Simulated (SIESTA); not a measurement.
Input of a SIESTA 5.4.2 run:

The input Li3Sb.fdf:

```
SystemName                      Li3Sb
SystemLabel                     Li3Sb
NumberOfSpecies                 2
NumberOfAtoms                   4
%block ChemicalSpeciesLabel
  1  51 Sb
  2   3 Li
%endblock ChemicalSpeciesLabel

LatticeConstant                 1.0 Ang
%block LatticeVectors
     0.0000000000     3.2724613356     3.2724613356
     3.2724613356     0.0000000000     3.2724613356
     3.2724613356     3.2724613356     0.0000000000
%endblock LatticeVectors
AtomicCoordinatesFormat         Fractional
%block AtomicCoordinatesAndAtomicSpecies
     0.0000000000     0.0000000000     0.0000000000  1  Sb
     0.2500000000     0.2500000000     0.2500000000  2  Li
     0.7500000000     0.7500000000     0.7500000000  2  Li
     0.5000000000     0.5000000000     0.5000000000  2  Li
%endblock AtomicCoordinatesAndAtomicSpecies

%block kgrid.MonkhorstPack
    7   0   0  0.0
    0   7   0  0.0
    0   0   7  0.0
%endblock kgrid.MonkhorstPack
XC.Functional                   GGA
XC.Authors                      PBEsol
PAO.BasisSize                   DZP
PAO.EnergyShift                 0.003 Ry
Mesh.Cutoff                     800 Ry
OccupationFunction              FD
ElectronicTemperature           0.05 eV
MaxSCFIterations                120
SCF.MustConverge                false
SCF.Mixer.Method                Pulay
SCF.Mixer.Weight                0.25
SCF.Mixer.History               8
SCF.DM.Tolerance                5.0e-05
SCF.H.Tolerance                 1.0e-03 eV
WriteForces                     true
Charge.Mulliken                 end
BandLinesScale                  ReciprocalLatticeVectors
%block BandLines
    1    0.000000   0.000000   0.000000  \Gamma
   12    0.500000   0.000000   0.500000  X
    6    0.500000   0.250000   0.750000  W
    4    0.375000   0.375000   0.750000  K
   13    0.000000   0.000000   0.000000  \Gamma
   11    0.500000   0.500000   0.500000  L
    8    0.625000   0.250000   0.625000  U
    4    0.500000   0.250000   0.750000  W
    9    0.500000   0.500000   0.500000  L
    8    0.375000   0.375000   0.750000  K
    1    0.625000   0.250000   0.625000  U
    4    0.500000   0.000000   0.500000  X
%endblock BandLines
%block PAO.PolarizationScheme
  Li non-perturbative
%endblock PAO.PolarizationScheme
%block PAO.Basis
  Sb 4
  n=5 0 2
    5.972 0.000
  n=5 1 2
    7.842 0.000
  n=4 2 2
    3.490 0.000
  n=5 2 1
    7.842
  Li 3
  n=1 0 2
    2.788 0.000
  n=2 0 2
    9.500 0.000
  n=2 1 1
    9.500
%endblock PAO.Basis
```

Potentials or basis: PseudoDojo 0.4 standard (PBEsol files), DZP (energy shift 0.003 Ry; two zetas on semicore shells).

Run with:

```bash
$ siesta < Li3Sb.fdf > Li3Sb.out 2>&1
```

**Question.** What does it give for the band gap on the k mesh?

**Answer.** 0.78 eV, indirect (least direct gap 2.24 eV).

**Question.** Predict the pressure.

**Answer.** -0.4 GPa.

**Question.** What does it give for the band gap along the path?

**Answer.** 0.69 eV, indirect (least direct gap 2.24 eV).

Levels at the corners of the path, in eV from the valence-band top:
```
point  band 8  band 9  band 10  band 11  band 12  band 13  band 14  band 15  band 16  band 17
    Γ  -27.75   -9.36    -0.01    -0.01    -0.01     2.23     2.94     2.94     2.94     5.09
    X  -27.75   -8.38    -3.41    -2.19    -2.19     0.69     2.99     7.61     7.61     8.94
    W  -27.75   -8.37    -2.90    -2.90    -2.54     3.04     3.40     5.11     5.11     8.37
    K  -27.75   -8.40    -3.13    -3.00    -1.80     1.52     4.42     5.45     6.37     7.04
    Γ  -27.75   -9.36    -0.01    -0.01    -0.01     2.23     2.94     2.94     2.94     5.09
    L  -27.75   -8.66    -3.88    -0.67    -0.67     2.21     2.21     2.35     5.97     8.73
    U  -27.75   -8.40    -3.13    -3.00    -1.80     1.52     4.42     5.45     6.37     7.04
    W  -27.75   -8.37    -2.90    -2.90    -2.54     3.04     3.40     5.11     5.11     8.37
    L  -27.75   -8.66    -3.88    -0.67    -0.67     2.21     2.21     2.35     5.97     8.73
    K  -27.75   -8.40    -3.13    -3.00    -1.80     1.52     4.42     5.45     6.37     7.04
    U  -27.75   -8.40    -3.13    -3.00    -1.80     1.52     4.42     5.45     6.37     7.04
    X  -27.75   -8.38    -3.41    -2.19    -2.19     0.69     2.99     7.61     7.61     8.94
```

Caveat: spin-orbit coupling is left out, which moves the levels of the heavy elements; the mesh misses the band edges, which the band path finds closer together; the basis of atomic orbitals isn't converged, which shifts pressures, moduli and gaps. PBEsol gaps usually lie below the measured ones, often by a third to a half.

The PBEsol band structure behind this (4 atoms in its input) needed 77 s on one thread of Arm Neoverse V2. The host was shared with other jobs.
